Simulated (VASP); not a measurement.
Wanted: the native input for a VASP 6.6.1 run.

```yaml
Task: single point
Functional: PBEsol
Potentials_or_basis: VASP PAW PBE potentials, release 64 (Zn, Sn_d, O)
Cutoff: 520 eV
k_mesh: 6 × 6 × 6
Occupations: gaussian, width 0.02 eV
Spin: no spin polarisation
Dipole_correction: no
Further_INCAR_settings: ALGO = Fast; EDIFF = 1e-06; NBANDS = 55
```

The structure of ZnSnO3 lies in POSCAR:

```
ZnSnO3
1.0
    2.6537798994      1.5321605393      4.6754909472
   -2.6537798994      1.5321605393      4.6754909472
    0.0000000000     -3.0643210786      4.6754909472
Zn Sn O
2 2 6
Direct
    0.3650124343      0.3650124343      0.3650124343
    0.6349875657      0.6349875657      0.6349875657
    0.1491578414      0.1491578414      0.1491578414
    0.8508421586      0.8508421586      0.8508421586
    0.0496119972      0.4463834766      0.7576080815
    0.7576080815      0.0496119972      0.4463834766
    0.4463834766      0.7576080815      0.0496119972
    0.9503880028      0.5536165234      0.2423919185
    0.5536165234      0.2423919185      0.9503880028
    0.2423919185      0.9503880028      0.5536165234
```

The cell comes from a database or a generator and needn't be the stable form of this composition.

These files were run (other wordings do the same):

INCAR

```
SYSTEM = ZnSnO3
ALGO = Fast
EDIFF = 1E-6
ENCUT = 520
GGA = PS
ISIF = 2
ISMEAR = 0
LASPH = .True.
LCHARG = .False.
LREAL = .False.
LWAVE = .False.
NBANDS = 55
NELM = 100
PREC = Accurate
SIGMA = 0.02
```

KPOINTS

```
k-points
0
Gamma
  6 6 6
  0 0 0
```

Potentials or basis: VASP PAW PBE potentials, release 64 (Zn, Sn_d, O).

Run with:

```sh
$ cat potpaw_PBE.64/Zn/POTCAR potpaw_PBE.64/Sn_d/POTCAR potpaw_PBE.64/O/POTCAR > POTCAR
$ mpirun -np 1 vasp_std > vasp.out
```

Results of the run:

| Property | Result |
| --- | --- |
| Pressure | 0.8 GPa |
| Largest force | 0.023 eV/Å |
| Band gap on the k mesh | 1.44 eV, indirect (least direct gap 1.49 eV) |

Caveat: the PAW data sets were made with another functional, which shifts forces and pressure a little; spin-orbit coupling is left out, which moves the levels of the heavy elements.

Run time: 4 min on 1 thread of AMD EPYC 9R45 96-Core Processor (Zen 5) (shared host), peak memory 0.35 GiB.
